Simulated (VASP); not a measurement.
A run of VASP 6.6.1:

The input INCAR:

```
PREC = Accurate
ENCUT = 450
EDIFF = 1E-6
ISMEAR = 0
SIGMA = 0.02
LREAL = False
LASPH = True
NELM = 60
ALGO = Normal
ISIF = 2
LWAVE = False
LCHARG = False
GGA = PE
```

The input KPOINTS:

```
regular mesh
0
Gamma
  4 4 4
```

POSCAR

```
AlP
1.0
    0.0000000000      2.7255000000      2.7255000000
    2.7255000000      0.0000000000      2.7255000000
    2.7255000000      2.7255000000      0.0000000000
P Al
1 1
Direct
    0.7500000000      0.7500000000      0.7500000000
    0.0000000000      0.0000000000      0.0000000000
```

Potentials or basis: VASP PAW PBE potentials, release 64 (P_GW, Al_GW).

Run with:

```bash
$ cat potpaw_PBE.64/P_GW/POTCAR potpaw_PBE.64/Al_GW/POTCAR > POTCAR
$ mpirun -np 1 vasp_std > vasp.out
```

Hardware: 1 thread of Intel(R) Xeon(R) Platinum 8488C (Sapphire Rapids), on a shared host.

How long does it take, and how much memory?

It took 4.2 s on 1 thread of Intel(R) Xeon(R) Platinum 8488C (Sapphire Rapids), on a shared host, peak memory 0.15 GiB. Counts: scf iterations 12, k points 8.
